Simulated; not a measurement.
Strain response of AlGaAs$_{2}$

Theory: DFT PBEsol, scalar-relativistic, plane waves, PAW. Run with 420 eV cutoff, 12×12×2 k-mesh, Gaussian smearing of 0.02 eV, no spin polarisation.

Starting point, cell and atoms relaxed:

```
CELL_PARAMETERS angstrom
4.00854 0.00000 0.00000
-2.00427 3.47150 0.00000
0.00000 0.00000 19.63293
ATOMIC_POSITIONS crystal
Al 0.00000 0.00000 0.00023
Al 0.66667 0.33333 0.33356
Al 0.33333 0.66667 0.66689
Ga 0.33333 0.66667 0.16653
Ga 0.00000 0.00000 0.49987
Ga 0.66667 0.33333 0.83320
As 0.66667 0.33333 0.20833
As 0.33333 0.66667 0.04157
As 0.33333 0.66667 0.54167
As 0.00000 0.00000 0.37491
As 0.00000 0.00000 0.87500
As 0.66667 0.33333 0.70824
```

Deformation: biaxial strain in the a-b plane, with the length and tilt of c and the atoms relaxed, all within the symmetry that the strain leaves. Energies are extrapolated to zero smearing. Gaps are Kohn–Sham gaps over the whole zone.

```
strain (%)  ΔE (meV/atom) a (Å) b (Å) c (Å) gap (eV)
      -4.0           38.9  3.848  3.848  20.050      0.72
      -2.0            9.3  3.928  3.928  19.836      0.98
      +0.0            0.0  4.009  4.009  19.633      0.82
      +2.0            8.8  4.089  4.089  19.442      0.41
      +4.0           33.4  4.169  4.169  19.265      0.04
```

What stiffness (1/V) d²E/dε² at zero strain does a cubic fit over all points give?

A cubic fit gives (1/V) d²E/dε² = 318 GPa at zero strain (twice the biaxial modulus).

How does the free axis c answer a small strain?

Between the innermost points its strain is -0.50 times the applied one.

Timing: 10 of the runs behind this (inputs of 12 atoms) needed 92 s to 5.4 min of wall time each (median 2.9 min), on one thread of Arm Neoverse V2 or Intel Xeon 6975P-C (Granite Rapids). Among them: PBEsol single point, 92 s; PBEsol cell relaxation (4 runs), 3.7 to 4 min each. The times give a sense of scale, and aren't a controlled comparison. The hosts were shared with other jobs. The program was a development build.
